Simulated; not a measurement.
# Gd as a substitutional atom in several crystals

Calculated with a plane-wave PAW code (scalar-relativistic, PAW set soft_2), not measured. Atoms are relaxed in small periodic supercells at the host's cell. Formation energies are those of the neutral defect, with atoms from and to the elements' standard states and no corrections; they are left out where an element with a U changes, an open 4f shell is known to end too high at times, atoms moved far or the cell holds a carrier in a band. Distances are those to the atoms of the nearest element, out to 1.25 times the shortest (mean and range); atoms of other elements can lie among them. They are left out where the atom moved off its site or the cell is too small to hold the shell. Moments under 0.05 μB aren't shown.

| host | gap of the host (eV) | method | host atoms | formation energy (eV) | moment on the added atom (μB) | nearest element, host → defect (Å) | notes |
| --- | --- | --- | --- | --- | --- | --- | --- |
| Cs2LiYCl6 (group 225), on Y | 4.9 | PBE+U (Gd 6 eV) | 20 | – | 6.96 | 6 Cl: 2.65 → 2.68 | c |
| ZrSiO4 (group 141), on Zr | 4.7 | PBEsol | 36 | – | 6.62 | 8 O: 2.20 (2.13 to 2.26) → 2.28 (2.18 to 2.37) | a b e |
| MgO (group 225), on Mg | 4.6 | PBEsol | 32 | – | ? | ? | b d e |
| ZrSiO4 (group 141), on Zr | 4.6 | PBE | 36 | – | 6.67 | 8 O: 2.22 (2.15 to 2.28) → 2.30 (2.21 to 2.40) | a b e |
| MgO (group 225), on Mg | 4.5 | PBE | 32 | – | 6.41 | 6 O: 2.13 → 2.25 | b d e |
| AlN (group 186), on Al | 4.1 | PBEsol | 36 | 1.85 | 6.69 | 4 N: 1.89 → 2.17 (2.16 to 2.21) | a b |
| HfO2 (group 14), on Hf | 4.0 | PBE | 24 | – | 6.67 | 7 O: 2.16 (2.05 to 2.27) → 2.28 (2.19 to 2.37) | a c e |
| AlN (group 186), on Al | 4.0 | PBE | 36 | 1.98 | 6.71 | 4 N: 1.91 → 2.18 (2.17 to 2.22) | a b |

Notes: a, Gd without a U keeps its half-filled shell, but its 4f levels lie too near the Fermi level; b, atoms kept the symmetry of the start, so a distorted state could lie lower; c, one start alone; d, part of an electron has entered Gd's empty 4f levels, which lie too low without a U; e, the neutral cell holds a carrier in a band of the host.

**Question.** Fill in the withheld row.

**Answer.** moment on the added atom (μB): 6.38; nearest element, host → defect (Å): 6 O: 2.11 → 2.23.

Caveats: open f or d shells may hold a state above the lowest; small cells.

Time and hardware: 45 of the runs behind this took 0.63 s to 3.7 min of wall time each (median 14 s), on 8 threads of various Arm Neoverse and Intel Xeon processors. Among them: PBEsol single point (3 runs, 32 to 36 atoms), 1.4 to 4.3 s each; PBE single point (5 runs, 20 to 36 atoms), 1.3 to 4.2 s each; PBE cell relaxation (6 runs, 2 to 12 atoms), 1.6 to 30 s each; PBEsol phonon run (2 runs), 4 to 72 s each; PBE relaxation (7 runs, 24 to 36 atoms), 16 to 77 s each; PBE+U relaxation (2 runs, 20 atoms), 94 s to 2.5 min each. Each time covers all that its run computed. The machines were shared, so the times are rough. The program was a development build.
